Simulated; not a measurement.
# Ag (Fm-3m): settings compared

One crystal, Ag, is run at these levels: RPBE+D3(BJ), PBE+D4+U; tasks: relaxation of cell and atoms.

All numbers are computed with an electronic-structure code; they aren't measurements. Logs are shortened: lines on timing, memory, paths and dates and some standing lists are left out, and cuts for length are marked.

### 1 The crystal as given

Symmetry: Fm-3m, No. 225, cubic system. The conventional cell has a = 4.085 Å, b = 4.085 Å, c = 4.085 Å, α = 90.00°, β = 90.00°, γ = 90.00°. Ag (site symmetry m-3m) is surrounded by 12 Ag at 2.89 Å.

### 2 Relaxation of cell and atoms, RPBE+D3(BJ)

input.yaml reads:

```yaml
crystal:
  lattice:
    - [0.0, 2.04275, 2.04275]
    - [2.04275, 0.0, 2.04275]
    - [2.04275, 2.04275, 0.0]
  atoms:
    - { symbol: Ag, position: [0.0, 0.0, 0.0] }
kpoints:
  mp_grid: { grid: [11, 11, 11] }
scf:
  occupations: { method: fermi_dirac, width: 0.05 }
hamiltonian:
  xc: rpbe
  dispersion: d3bj
  pseudopotentials: { kind: all_electron, lapw: { basis_error: 0.001 } }
output:
  forces: true
  stress: true
relax:
  f_tol: 0.005
  max_steps: 60
  cell: {}
```

Potentials or basis: all-electron LAPW, scalar-relativistic.

The run is started by

```
$ dft run input.yaml --threads 1 --pin off --max-ram 3072MiB --backend cpu --events-out ev --progress --plain --runs-dir out
```

What it wrote:

```text
Warning: RAYON_NUM_THREADS=1 ignored (pool sized by the plan → 1); use --threads N
The last accepted step is kept in <dir> (removed where the run ends without a failure and the disk answers)
LAPW: plane waves up to 8.228 Å⁻¹, error target 1.0e-3 eV per atom; small_component_spin mean_spin; Ag in spheres of 1.401 Å, 19 of its electrons in bands, Dirac shells [] (how accurate: hamiltonian.pseudopotentials.lapw.basis_error, Limitations)
Engine: dft, aarch64-unknown-linux-gnu
Pseudopotentials: kind: all_electron
Pseudopotential: Ag, LAPW, valence charge 19, lapw/all_electron/scalar/gaussian/Ag, Koelling and Harmon's equation, gaussian nucleus
Functional definition: RPBE
  parameter kappa = 0.804
  parameter beta = 0.06672455060314922
  exchange = rpbe_x(kappa = kappa, mu = beta*pi^2/3)
  correlation = pbe_c(beta = beta)
Crystal: 1 atoms, lattice volume = 17.048 Å³
Basis set: ecut = 257.95113229467114 eV, 169 PW (Γ), exchange–correlation at level 2
Bands: 14, of which v1, the nominal top of the filled ones, is band 10 counted from 1 (9 counted from 0)
Symmetry: 48 space group operations
Space group: Fm-3m (ITA 225), of the structure as read, at distance tolerance 2.6e-5 Å
k-points: 56 of 1331
Non-local potential: Ag, projectors of the file, none
Initial density: superposition of atomic densities (chi_scale 0.1, normalization cell)
Initial wavefunctions: plane waves of lowest kinetic energy (no species holds an atomic orbital)
Functional: x = rpbe, c = pbe(β = 0.06672455060314922)
iter 1 solved again at ethr=3.18e-4 eV; its pass at ethr=1.00e-1 eV (dr2=6.03e-2 eV) is discarded
SCF iter   1: F=—  HF=-144667.441391 eV  |F-HF|=—  |Δ(HF+E_count)|=         —  Δρ=2.37e-2  dr2=6.09e-2  ethr=3.18e-4  ⟨swp⟩=3.1  Hψ=5481  notcnv=0
preconditioner: auto → none  [insulator: Δε(μ)=0.166 eV  Ē_g=15.769 eV  σ=0.050 eV  W_gap=0.68  n_scr=8 (ndim 8)  ℏωp=29.8 eV  f_vac=0.000  D(μ)=0.22/eV (n_scr^D=0)  ε∞_Penn≈4.6]
iter 2 solved again at ethr=5.84e-7 eV; its pass at ethr=3.18e-4 eV (dr2=1.11e-4 eV) is discarded
SCF iter   2: F=—  HF=-144667.264836 eV  |F-HF|=—  |Δ(HF+E_count)|=   1.77e-1  Δρ=1.01e-3  dr2=1.12e-4  ethr=5.84e-7  ⟨swp⟩=2.9  Hψ=4178  notcnv=0
SCF iter   3: F=—  HF=-144667.216165 eV  |F-HF|=—  |Δ(HF+E_count)|=   4.87e-2  Δρ=4.16e-3  dr2=1.79e-3  ethr=5.84e-7  ⟨swp⟩=3.0  Hψ=2529  notcnv=0
SCF iter   4: F=—  HF=-144667.215631 eV  |F-HF|=—  |Δ(HF+E_count)|=   5.34e-4  Δρ=6.51e-4  dr2=4.11e-5  ethr=5.84e-7  ⟨swp⟩=3.0  Hψ=2407  notcnv=0
SCF iter   5: F=—  HF=-144667.215684 eV  |F-HF|=—  |Δ(HF+E_count)|=   5.27e-5  Δρ=4.39e-5  dr2=1.84e-7  ethr=2.16e-7  ⟨swp⟩=2.0  Hψ=2112  notcnv=0
SCF iter   6: F=-144667.215685 eV  HF=-144667.215685 eV  |F-HF|=3.00e-9  |Δ(HF+E_count)|=   1.59e-6  Δρ=5.25e-6  dr2=2.58e-9  ethr=9.70e-10  ⟨swp⟩=3.0  Hψ=2242  notcnv=0
SCF 1 converged in 6 iterations: F = -144667.215685 eV  dr2 = 2.58e-9
relax step   1: F+E_penalty+E_count = -144667.21568511 eV  Δ(F+E_penalty+E_count) = +0.000e0 eV  max|allowed force component| = 0.000e0 eV/Å  Δτ_max = 0.0000 Å  P = -26.086 GPa  Ω = 17.048 Å³  (6 SCF iters, accepted)
Crystal: 1 atoms, lattice volume = 14.674 Å³
Basis set: ecut = 285.06775728835515 eV, 169 PW (Γ), exchange–correlation at level 2
Initial density: handed on by an earlier stage of this run
Initial wavefunctions: those handed on with the density
iter 1 solved again at ethr=1.83e-6 eV; its pass at ethr=1.00e-1 eV (dr2=3.47e-4 eV) is discarded
SCF iter   1: F=—  HF=-144667.486886 eV  |F-HF|=—  |Δ(HF+E_count)|=         —  Δρ=1.95e-3  dr2=3.41e-4  ethr=1.83e-6  ⟨swp⟩=4.8  Hψ=5072  notcnv=0
preconditioner: auto → none  [insulator: Δε(μ)=0.261 eV  Ē_g=17.878 eV  σ=0.050 eV  W_gap=0.85  n_scr=8 (ndim 8)  ℏωp=32.1 eV  f_vac=0.000  D(μ)=0.12/eV (n_scr^D=0)  ε∞_Penn≈4.2]
SCF iter   2: F=—  HF=-144667.486805 eV  |F-HF|=—  |Δ(HF+E_count)|=   8.11e-5  Δρ=8.00e-4  dr2=5.59e-5  ethr=1.80e-6  ⟨swp⟩=2.0  Hψ=2103  notcnv=0
SCF iter   3: F=—  HF=-144667.486840 eV  |F-HF|=—  |Δ(HF+E_count)|=   3.45e-5  Δρ=2.77e-4  dr2=6.31e-6  ethr=2.94e-7  ⟨swp⟩=2.0  Hψ=2103  notcnv=0
iter 4 solved again at ethr=3.02e-10 eV; its pass at ethr=3.32e-8 eV (dr2=5.74e-8 eV) is discarded
SCF iter   4: F=—  HF=-144667.486814 eV  |F-HF|=—  |Δ(HF+E_count)|=   2.55e-5  Δρ=2.78e-5  dr2=5.83e-8  ethr=3.02e-10  ⟨swp⟩=2.2  Hψ=3663  notcnv=0
SCF iter   5: F=-144667.486814 eV  HF=-144667.486814 eV  |F-HF|=6.37e-9  |Δ(HF+E_count)|=   3.02e-7  Δρ=4.74e-6  dr2=1.73e-9  ethr=3.02e-10  ⟨swp⟩=2.1  Hψ=2109  notcnv=0
SCF 2 converged in 5 iterations: F = -144667.486814 eV  dr2 = 1.73e-9
relax step   2: F+E_penalty+E_count = -144667.48681434 eV  Δ(F+E_penalty+E_count) = -2.711e-1 eV  max|allowed force component| = 0.000e0 eV/Å  Δτ_max = 0.0000 Å  P = -6.997 GPa  Ω = 14.674 Å³  (5 SCF iters, accepted)
Crystal: 1 atoms, lattice volume = 13.963 Å³
Basis set: ecut = 294.66808758589866 eV, 169 PW (Γ), exchange–correlation at level 2
iter 1 solved again at ethr=1.02e-7 eV; its pass at ethr=1.00e-1 eV (dr2=1.93e-5 eV) is discarded
SCF iter   1: F=—  HF=-144667.494692 eV  |F-HF|=—  |Δ(HF+E_count)|=         —  Δρ=4.69e-4  dr2=1.81e-5  ethr=1.02e-7  ⟨swp⟩=5.3  Hψ=5292  notcnv=0
preconditioner: auto → none  [insulator: Δε(μ)=0.234 eV  Ē_g=18.457 eV  σ=0.050 eV  W_gap=0.82  n_scr=8 (ndim 8)  ℏωp=33.0 eV  f_vac=0.000  D(μ)=0.13/eV (n_scr^D=0)  ε∞_Penn≈4.2]
SCF iter   2: F=—  HF=-144667.494682 eV  |F-HF|=—  |Δ(HF+E_count)|=   9.46e-6  Δρ=3.49e-4  dr2=9.71e-6  ethr=9.51e-8  ⟨swp⟩=2.0  Hψ=2082  notcnv=0
iter 3 solved again at ethr=4.06e-9 eV; its pass at ethr=5.11e-8 eV (dr2=7.70e-7 eV) is discarded
SCF iter   3: F=—  HF=-144667.494685 eV  |F-HF|=—  |Δ(HF+E_count)|=   2.13e-6  Δρ=1.01e-4  dr2=7.72e-7  ethr=4.06e-9  ⟨swp⟩=2.0  Hψ=3629  notcnv=0
SCF iter   4: F=-144667.494685 eV  HF=-144667.494685 eV  |F-HF|=1.53e-8  |Δ(HF+E_count)|=   4.34e-7  Δρ=7.42e-6  dr2=3.95e-9  ethr=4.06e-9  ⟨swp⟩=2.1  Hψ=2088  notcnv=0
SCF 3 converged in 4 iterations: F = -144667.494685 eV  dr2 = 3.95e-9
relax step   3: F+E_penalty+E_count = -144667.49468500 eV  Δ(F+E_penalty+E_count) = -7.871e-3 eV  max|allowed force component| = 0.000e0 eV/Å  Δτ_max = 0.0000 Å  P = +4.017 GPa  Ω = 13.963 Å³  (4 SCF iters, accepted)
Crystal: 1 atoms, lattice volume = 14.199 Å³
Basis set: ecut = 291.39757894815114 eV, 169 PW (Γ), exchange–correlation at level 2
iter 1 solved again at ethr=2.76e-8 eV; its pass at ethr=1.00e-1 eV (dr2=5.25e-6 eV) is discarded
SCF iter   1: F=—  HF=-144667.497580 eV  |F-HF|=—  |Δ(HF+E_count)|=         —  Δρ=1.36e-4  dr2=1.62e-6  ethr=2.76e-8  ⟨swp⟩=5.0  Hψ=5111  notcnv=0
preconditioner: auto → none  [insulator: Δε(μ)=0.246 eV  Ē_g=18.259 eV  σ=0.050 eV  W_gap=0.84  n_scr=8 (ndim 8)  ℏωp=32.7 eV  f_vac=0.000  D(μ)=0.12/eV (n_scr^D=0)  ε∞_Penn≈4.2]
SCF iter   2: F=—  HF=-144667.497579 eV  |F-HF|=—  |Δ(HF+E_count)|=   1.61e-6  Δρ=1.17e-4  dr2=1.14e-6  ethr=8.53e-9  ⟨swp⟩=2.0  Hψ=2087  notcnv=0
iter 3 solved again at ethr=5.49e-10 eV; its pass at ethr=5.98e-9 eV (dr2=1.04e-7 eV) is discarded
SCF iter   3: F=—  HF=-144667.497578 eV  |F-HF|=—  |Δ(HF+E_count)|=   2.06e-7  Δρ=3.59e-5  dr2=1.05e-7  ethr=5.49e-10  ⟨swp⟩=2.0  Hψ=3635  notcnv=0
SCF iter   4: F=-144667.497578 eV  HF=-144667.497578 eV  |F-HF|=1.63e-9  |Δ(HF+E_count)|=   3.59e-8  Δρ=2.54e-6  dr2=4.89e-10  ethr=5.49e-10  ⟨swp⟩=2.1  Hψ=2093  notcnv=0
SCF 4 converged in 4 iterations: F = -144667.497578 eV  dr2 = 4.89e-10
relax step   4: F+E_penalty+E_count = -144667.49757837 eV  Δ(F+E_penalty+E_count) = -2.893e-3 eV  max|allowed force component| = 0.000e0 eV/Å  Δτ_max = 0.0000 Å  P = -0.016 GPa  Ω = 14.199 Å³  (4 SCF iters, accepted)
iter 1 solved again at ethr=2.55e-12 eV; its pass at ethr=1.00e-1 eV (dr2=4.85e-10 eV) is discarded
SCF iter   1: F=—  HF=-144667.497578 eV  |F-HF|=—  |Δ(HF+E_count)|=         —  Δρ=2.51e-6  dr2=4.87e-10  ethr=2.55e-12  ⟨swp⟩=8.0  Hψ=6325  notcnv=0  reapply=37
preconditioner: auto → none  [insulator: Δε(μ)=0.246 eV  Ē_g=18.260 eV  σ=0.050 eV  W_gap=0.84  n_scr=8 (ndim 8)  ℏωp=32.7 eV  f_vac=0.000  D(μ)=0.12/eV (n_scr^D=0)  ε∞_Penn≈4.2]
SCF iter   2: F=-144667.497578 eV  HF=-144667.497578 eV  |F-HF|=1.48e-9  |Δ(HF+E_count)|=   5.69e-7  Δρ=1.47e-6  dr2=1.56e-10  ethr=2.55e-12  ⟨swp⟩=3.0  Hψ=2485  notcnv=0
SCF 5 converged in 2 iterations: F = -144667.497578 eV  dr2 = 1.56e-10
relax step   5: F+E_penalty+E_count = -144667.49757812 eV  Δ(F+E_penalty+E_count) = +2.503e-7 eV  max|allowed force component| = 0.000e0 eV/Å  Δτ_max = 0.0000 Å  P = -0.016 GPa  Ω = 14.199 Å³  stress off target by 1.63e-2 GPa  SCF on the basis re-selected at this cell (its energy is not comparable with the rows above)  (2 SCF iters)
basis re-selected at this cell: Δ(F+E_penalty+E_count) = +2.503e-7 eV, ΔP = +0.000 GPa vs the last step (what re-selecting the basis moved, after the strain that the cell walked since its last selection, with what the two solves' SCF thresholds leave and, on support functions, any second-order correction that the steps lacked; it is no measure of the basis error at this ecutwfc). This SCF's stress stands 1.63e-2 GPa from its target on what of the cell is left free (relax.cell.stress_tol is 5.00e-2 GPa) and its largest allowed force component is 0.00e0 eV/Å (relax.f_tol is 5.00e-3 eV/Å): within both
SCF converged after 2 iterations
Free energy (F): -144667.497578 eV
Harris-Foulkes:  -144667.497578 eV  (|F-HF|=1.48e-9)
Internal energy: -144667.496362 eV  (E = F + TS)
E sigma→0 (E₀):  -144667.496970 eV
Entropy (-TS):   -0.001216 eV (-1.216 meV/atom)
Fermi energy:    23.990113 eV
--- Per-component energies (eV) ---
  E_band       = -123.724967
  E_kinetic    = 151268.450995
  E_xc         = -4076.674881
  E_electrostatic = -291855.614572  (all electrons and nuclei)
  E_disp       = -3.657904  (pairwise vdW)
  E_smearing   = -0.001216  (= −TS)
  E_closure    = 0.000000  (closes the sum)
  E_atoms      = -144662.094199  (free atoms, spherical and without spin; not in F)
  Σ components = -144667.497578   (vs F -144667.497578, Δ=0.00e0)
  Basis errors (estimates in eV, not in F): energy 2.8e-4 per atom: plane waves 2.6e-4 (1.4e-4 summed), levels above the bands 5.4e-152, relativity 3.6e-8, radial functions 5.6e-6, core shells 5.7e-6; eigenvalues (radial functions only) 8.5e-6; not estimated: angular momenta, meshes, grids; target (lapw.basis_error) 1.0e-3; muffin-tin radii Ag 1.318 Å
--- Forces (eV/Å), atoms counted from 1 ---
  atom   1  Ag    -0.00000000    -0.00000000     0.00000000
  max |Σ_I F_I| component: 1.77e-31 eV/Å
--- Stress (GPa, compression-positive) ---
       -0.016308      -0.000000       0.000000
       -0.000000      -0.016308       0.000000
        0.000000       0.000000      -0.016308
  P = ⅓ Tr σ = -0.0163 GPa (-0.163 kbar)
--- Relaxed structure (4 steps of the walk, 4 accepted, 1 SCFs on fresh bases) ---
  F+E_penalty+E_count = -144667.49757812 eV   max|allowed force component| = 0.000e0 eV/Å   (the final SCF, on the basis selected at the relaxed cell)
  cell:  # Å, volume = 14.1988 Å³
    - [-6.775252562003519e-34, 1.9219450597989767, 1.921945059798977]
    - [1.9219450597989767, -2.635262661250524e-34, 1.921945059798977]
    - [1.9219450597989767, 1.9219450597989767, -5.604909236185149e-34]
  atoms:
    - { symbol: Ag, position: [0.0, 0.0, 0.0] }
```

Run time: 15 s. Hardware: 1 thread of Arm Neoverse V1, shared host; peak memory 0.26 GiB.

Results:

```yaml
Free_energy: -144667.4976 eV
Relaxed_volume: 14.20 Å³/atom
Relaxed_cell: a = 2.718 Å, b = 2.718 Å, c = 2.718 Å, α = 60.00°, β = 60.00°, γ = 60.00°
Space_group_after_relaxing_to_0.05_Å: Fm-3m (No. 225)
Energy_gained_by_relaxing: 281.9 meV/atom
Ionic_steps: 5
Pressure_after_relaxing: 0.0 GPa
```

The path:
| step | energy change (eV) | largest force (eV/Å) | volume (Å³) |
| --- | --- | --- | --- |
| 1 | 0.0000 | 0.0000 | 17.05 |
| 2 | -0.2711 | 0.0000 | 14.67 |
| 3 | -0.2790 | 0.0000 | 13.96 |
| 4 | -0.2819 | 0.0000 | 14.20 |
| 5 | -0.2819 | 0.0000 | 14.20 |

Final structure:
```
Ag
1.0
     0.00000    1.92195    1.92195
     1.92195    0.00000    1.92195
     1.92195    1.92195    0.00000
Ag
1
Direct
  0.00000 0.00000 0.00000
```

Caveat: the volume moved by over 15 %; the volume moved by -17 % from the deposited cell, more than functionals usually miss.

(Continued in part 2 of 2.)
